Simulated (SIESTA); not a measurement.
**SrHI under changes of volume**

One of the cells (26.907 Å³/atom); the others are scaled copies at fixed shape and fractional positions:

```
CELL_PARAMETERS angstrom
4.37100 0.00000 0.00000
0.00000 4.37100 0.00000
0.00000 0.00000 8.45000
ATOMIC_POSITIONS crystal
I 0.50000 0.00000 0.30000
I 0.00000 0.50000 0.70000
Sr 0.50000 0.00000 0.80000
Sr 0.00000 0.50000 0.20000
H 0.50000 0.50000 0.00000
H 0.00000 0.00000 0.00000
```

| Property | Result |
| --- | --- |
| Program | SIESTA 5.4.2 |
| Functional | LDA |
| Potentials or basis | PseudoDojo 0.4 standard (LDA files) |
| Basis | DZP (energy shift 0.003 Ry; two zetas on semicore shells; d shell added on Sr) |
| Grid cutoff | 500 Ry |
| Energy shift | 0.003 Ry |
| k mesh | 4 × 4 × 2 |
| Occupations | fermi-dirac, width 0.05 eV |
| Spin | no spin polarisation |

| volume (Å³/atom) | energy over the lowest point (meV/atom) | pressure (GPa) | gap on the mesh (eV) | largest force (eV/Å) |
| --- | --- | --- | --- | --- |
| 25.293 | 0.20 | 0.4 | 1.81 | 1.851 |
| 25.831 | 0.00 | -0.3 | 1.88 | 1.818 |
| 26.369 | 2.18 | -1.0 | 1.95 | 1.786 |
| 26.907 | 6.48 | -1.6 | 2.02 | 1.758 |
| 27.445 | 12.68 | -2.1 | 2.08 | 1.732 |
| 27.983 | ? | ? | ? | ? |
| 28.522 | 30.00 | -3.0 | 2.16 | 1.685 |

Task: What does the run at 27.983 Å³/atom give?

Result: Energy over the lowest point 20.59 meV/atom; pressure -2.6 GPa; gap on the mesh 2.14 eV; largest force 1.708 eV/Å.

Worked out: A Birch-Murnaghan fit of order 3 (a polynomial in V^(-2/3)) to the other rows has its minimum at 25.60 Å³/atom with B0 = V·E''(V) = 35 GPa and B' = 4.4 at fixed shape and positions, which overstates the stiffness. It gives 20.57 meV/atom at 27.983 Å³/atom, against the run's 20.59, and -dE/dV = -2.6 GPa, against -2.6. A parabola through the other rows of the gap, of slope 2.32 eV per unit of ln V there, gives 2.12 eV, against the run's 2.14.

Energies are extrapolated to zero smearing.

Caveats: spin-orbit coupling is left out, which moves the levels of the heavy elements; the basis of atomic orbitals isn't converged, which shifts pressures, moduli and gaps; forces of over 1 eV/Å show positions far from the minimum, so gaps and moduli don't describe the material at rest.

A mesh can miss the band edges.

Timing: 7 timed runs behind this (LDA single point; inputs of 6 atoms) took 35 to 44 s of wall time each (median 40 s), on one thread of Arm Neoverse V1. Launch command of the longest: `siesta < SrHI.fdf > SrHI.out 2>&1`. The hosts were shared with other jobs.
